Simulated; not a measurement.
## Calculated ¹⁷O NMR of the central transition for LaSc₃B₄O₁₂

Cell: a computed structure from the Materials Project (it need not be an observed phase), atoms as given.

Space group R32:H (No. 155); a = 9.8334, c = 7.9335 Å, γ = 120.00°.

| site | Wyckoff | site symmetry | x | y | z |
| --- | --- | --- | --- | --- | --- |
| La | 3b | 32 | 0.0000 | 0.0000 | 0.5000 |
| Sc | 9e | .2 | 0.5487 | 0.5487 | 0.5000 |
| B5 | 3a | 32 | 0.0000 | 0.0000 | 0.0000 |
| B6 | 9d | .2 | 0.1159 | 0.7826 | 0.3333 |
| O9 | 9d | .2 | 0.5265 | 0.1931 | 0.3333 |
| O10 | 9d | .2 | 0.0773 | 0.3333 | 0.3333 |
| O13 | 18f | 1 | 0.2128 | 0.1924 | 0.3179 |

One atom of each set is listed; the run and its k-mesh use a cell of 20 atoms with edges of 6.26, 6.26, 6.26 Å.

All values are calculated (DFT, r2SCAN, plane waves and PAW, scalar-relativistic, 500 eV cutoff, Γ-centred 4×4×4 k-points, Fermi–Dirac smearing 0.02 eV), not measured.

¹⁷O has I = 5/2 and Q = -25.58 mb (Pyykkö 2018); at 14.1 T its Larmor frequency is ν₀ = 81.4 MHz. Only the quadrupole interaction is simulated: positions count from each site's isotropic chemical shift, and J coupling is left out, as are shift anisotropy and dipolar coupling, which fast spinning averages.

(1) What does the ¹⁷O spectrum (fast magic-angle spinning) show for each site?

Answers

(1) 

| site | first shell | C_Q (MHz) | η | P_Q (MHz) | δ_QIS (ppm) | breadth (kHz) |
| --- | --- | --- | --- | --- | --- | --- |
| O9 | 1 B at 1.38 Å, 2 Sc at 2.12 Å | 3.91 | 0.83 | 4.34 | -17.0 | 3.13 |
| O10 | 1 B at 1.38 Å, 2 Sc at 2.13 Å; also 2 La at 3.25 Å | 3.24 | 0.95 | 3.69 | -12.3 | 2.22 |
| O13 | 1 B at 1.37 Å, 1 Sc at 2.06 Å, angle 133°; also 1 La at 2.47 Å | 3.43 | 0.91 | 3.87 | -13.6 | 2.46 |

δ_QIS = −(ν_Q²/30ν₀²)[I(I+1) − 3/4](1 + η²/3) × 10⁶ ppm with ν_Q = 3|C_Q|/[2I(2I−1)]; it falls as 1/B₀² in ppm, and the breadth as 1/B₀ in kHz.

A run of the calculation behind this (20 atoms in its input) took 31 s of wall time on one thread of AMD EPYC 9R45 (Zen 5). Command: `dft run input.yaml --threads 1 --pin off --max-ram 2560MiB --backend cpu --events-out ev --progress --plain --runs-dir out`. The host was shared with other jobs. The program was a development build.
